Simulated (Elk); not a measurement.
## YN: levels along high-symmetry lines

```xyz
2
Lattice="0.0000 2.4484 2.4484 2.4484 0.0000 2.4484 2.4484 2.4484 0.0000" Properties=species:S:1:pos:R:3 pbc="T T T"
Y     0.0000    0.0000    0.0000
N     2.4484    2.4484    2.4484
```

Atoms are numbered in the order listed.

Structure from Materials Project entry mp-2114 (possibly hypothetical), not relaxed further.

All numbers below come from Elk 11.2.3 with local patches, DFT, PBE, all-electron APW+lo, Dirac cores, scalar-relativistic bands.

Sampling and basis: a Γ-centred 12×12×12 k mesh, Fermi–Dirac smearing of 0.0544 eV, R·Kmax = 8 on the mean sphere radius, lmax = 10, no spin polarisation; no run of a second program bears this one out, and levels, gaps and moments can depend on Elk's basis and start.

Points in fractions of the reciprocal vectors of this cell: Γ (0, 0, 0), X (0.5, 0, 0.5), U (0.625, 0.25, 0.625), K (0.375, 0.375, 0.75), L (0.5, 0.5, 0.5), W (0.5, 0.25, 0.75). The path joins them by straight lines in the order Γ–X–U–K–Γ–L–W–X; legs that retrace an earlier one aren't tabulated. Energies are in eV from the top of the valence band.

Problem. Metal or insulator at this level of theory?

Solution. An insulator or semiconductor: gap 0.20 eV, indirect from Γ to X (0.5, 0, 0.5) (so small a gap may close at points that the mesh and path miss).

Problem. Tabulate bands 6 to 11, counted from the lowest band of the run, along the path.

Solution. 
```json
{"k (1/Å)": "0.00", "point": "Γ", "band 6": "0.00", "band 7": "0.00", "band 8": "0.00", "band 9": "3.14", "band 10": "3.14", "band 11": "3.14"}
{"k (1/Å)": "0.18", "point": "", "band 6": "-0.63", "band 7": "-0.11", "band 8": "-0.11", "band 9": "2.91", "band 10": "3.47", "band 11": "3.47"}
{"k (1/Å)": "0.37", "point": "", "band 6": "-1.70", "band 7": "-0.32", "band 8": "-0.32", "band 9": "2.33", "band 10": "4.29", "band 11": "4.29"}
{"k (1/Å)": "0.55", "point": "", "band 6": "-2.45", "band 7": "-0.47", "band 8": "-0.47", "band 9": "1.67", "band 10": "5.25", "band 11": "5.36"}
{"k (1/Å)": "0.73", "point": "", "band 6": "-2.62", "band 7": "-0.51", "band 8": "-0.51", "band 9": "1.06", "band 10": "5.84", "band 11": "6.10"}
{"k (1/Å)": "0.92", "point": "", "band 6": "-2.28", "band 7": "-0.48", "band 8": "-0.48", "band 9": "0.59", "band 10": "6.48", "band 11": "6.50"}
{"k (1/Å)": "1.10", "point": "", "band 6": "-1.76", "band 7": "-0.42", "band 8": "-0.42", "band 9": "0.30", "band 10": "6.77", "band 11": "7.03"}
{"k (1/Å)": "1.28", "point": "X", "band 6": "-1.51", "band 7": "-0.40", "band 8": "-0.40", "band 9": "0.20", "band 10": "6.88", "band 11": "7.21"}
{"k (1/Å)": "1.43", "point": "", "band 6": "-1.53", "band 7": "-0.85", "band 8": "-0.54", "band 9": "0.68", "band 10": "7.13", "band 11": "7.34"}
{"k (1/Å)": "1.59", "point": "", "band 6": "-1.56", "band 7": "-1.52", "band 8": "-0.89", "band 9": "1.47", "band 10": "6.97", "band 11": "7.52"}
{"k (1/Å)": "1.74", "point": "U", "band 6": "-2.19", "band 7": "-1.60", "band 8": "-1.31", "band 9": "2.46", "band 10": "6.27", "band 11": "7.06"}
{"k (1/Å)": "1.89", "point": "", "band 6": "-2.36", "band 7": "-1.61", "band 8": "-1.46", "band 9": "2.96", "band 10": "5.59", "band 11": "7.25"}
{"k (1/Å)": "2.05", "point": "", "band 6": "-2.48", "band 7": "-1.63", "band 8": "-1.58", "band 9": "3.72", "band 10": "4.64", "band 11": "7.51"}
{"k (1/Å)": "2.21", "point": "", "band 6": "-2.48", "band 7": "-1.63", "band 8": "-1.58", "band 9": "3.72", "band 10": "4.64", "band 11": "7.51"}
{"k (1/Å)": "2.37", "point": "", "band 6": "-2.36", "band 7": "-1.61", "band 8": "-1.46", "band 9": "2.96", "band 10": "5.59", "band 11": "7.25"}
{"k (1/Å)": "2.52", "point": "K", "band 6": "-2.19", "band 7": "-1.60", "band 8": "-1.31", "band 9": "2.46", "band 10": "6.27", "band 11": "7.06"}
{"k (1/Å)": "2.69", "point": "", "band 6": "-2.81", "band 7": "-1.72", "band 8": "-1.61", "band 9": "3.76", "band 10": "5.51", "band 11": "6.41"}
{"k (1/Å)": "2.86", "point": "", "band 6": "-3.18", "band 7": "-1.97", "band 8": "-1.55", "band 9": "4.83", "band 10": "5.06", "band 11": "5.69"}
{"k (1/Å)": "3.03", "point": "", "band 6": "-3.20", "band 7": "-2.00", "band 8": "-1.39", "band 9": "4.24", "band 10": "5.00", "band 11": "5.85"}
{"k (1/Å)": "3.20", "point": "", "band 6": "-2.85", "band 7": "-1.80", "band 8": "-1.12", "band 9": "3.76", "band 10": "4.37", "band 11": "5.73"}
{"k (1/Å)": "3.37", "point": "", "band 6": "-2.18", "band 7": "-1.39", "band 8": "-0.77", "band 9": "3.41", "band 10": "3.85", "band 11": "5.04"}
{"k (1/Å)": "3.54", "point": "", "band 6": "-1.30", "band 7": "-0.82", "band 8": "-0.39", "band 9": "3.21", "band 10": "3.46", "band 11": "4.08"}
{"k (1/Å)": "3.71", "point": "", "band 6": "-0.43", "band 7": "-0.26", "band 8": "-0.11", "band 9": "3.15", "band 10": "3.22", "band 11": "3.41"}
{"k (1/Å)": "3.88", "point": "Γ", "band 6": "0.00", "band 7": "0.00", "band 8": "0.00", "band 9": "3.14", "band 10": "3.14", "band 11": "3.14"}
{"k (1/Å)": "4.07", "point": "", "band 6": "-0.45", "band 7": "-0.24", "band 8": "-0.24", "band 9": "3.20", "band 10": "3.32", "band 11": "3.32"}
{"k (1/Å)": "4.25", "point": "", "band 6": "-1.41", "band 7": "-0.79", "band 8": "-0.79", "band 9": "3.34", "band 10": "3.79", "band 11": "3.79"}
{"k (1/Å)": "4.44", "point": "", "band 6": "-2.42", "band 7": "-1.36", "band 8": "-1.36", "band 9": "3.68", "band 10": "4.48", "band 11": "4.48"}
{"k (1/Å)": "4.62", "point": "", "band 6": "-3.28", "band 7": "-1.84", "band 8": "-1.84", "band 9": "4.27", "band 10": "5.31", "band 11": "5.31"}
{"k (1/Å)": "4.81", "point": "", "band 6": "-3.85", "band 7": "-2.14", "band 8": "-2.14", "band 9": "5.09", "band 10": "6.05", "band 11": "6.05"}
{"k (1/Å)": "4.99", "point": "L", "band 6": "-4.06", "band 7": "-2.24", "band 8": "-2.24", "band 9": "5.69", "band 10": "6.37", "band 11": "6.37"}
{"k (1/Å)": "5.15", "point": "", "band 6": "-3.94", "band 7": "-2.19", "band 8": "-2.18", "band 9": "5.60", "band 10": "5.71", "band 11": "6.39"}
{"k (1/Å)": "5.30", "point": "", "band 6": "-3.63", "band 7": "-2.05", "band 8": "-2.04", "band 9": "5.02", "band 10": "5.28", "band 11": "6.55"}
{"k (1/Å)": "5.45", "point": "", "band 6": "-3.18", "band 7": "-1.86", "band 8": "-1.85", "band 9": "4.51", "band 10": "4.83", "band 11": "6.88"}
{"k (1/Å)": "5.60", "point": "", "band 6": "-2.71", "band 7": "-1.69", "band 8": "-1.67", "band 9": "4.20", "band 10": "4.40", "band 11": "7.33"}
{"k (1/Å)": "5.75", "point": "", "band 6": "-2.31", "band 7": "-1.59", "band 8": "-1.56", "band 9": "4.05", "band 10": "4.11", "band 11": "7.43"}
{"k (1/Å)": "5.90", "point": "W", "band 6": "-2.14", "band 7": "-1.55", "band 8": "-1.55", "band 9": "4.01", "band 10": "4.01", "band 11": "7.31"}
{"k (1/Å)": "6.06", "point": "", "band 6": "-1.92", "band 7": "-1.58", "band 8": "-1.42", "band 9": "2.79", "band 10": "5.27", "band 11": "7.27"}
{"k (1/Å)": "6.22", "point": "", "band 6": "-1.56", "band 7": "-1.34", "band 8": "-1.16", "band 9": "1.69", "band 10": "6.47", "band 11": "7.18"}
{"k (1/Å)": "6.38", "point": "", "band 6": "-1.53", "band 7": "-0.77", "band 8": "-0.70", "band 9": "0.75", "band 10": "7.06", "band 11": "7.44"}
{"k (1/Å)": "6.54", "point": "X", "band 6": "-1.51", "band 7": "-0.40", "band 8": "-0.40", "band 9": "0.20", "band 10": "6.88", "band 11": "7.21"}
```

Problem. What is the character of the state at the top of the valence band on the path?

Solution. N p 69 %, Y f 3 % inside the spheres, with 26 % between them (or in higher l).

Problem. What is the character of the state at the bottom of the conduction band on the path?

Solution. Y d 45 % inside the spheres, with 53 % between them (or in higher l).

Kohn–Sham gaps of semilocal functionals usually fall short of measured ones.

The Elk run behind this (2 atoms in its input) took 72 s of wall time on one thread (processor not recorded).
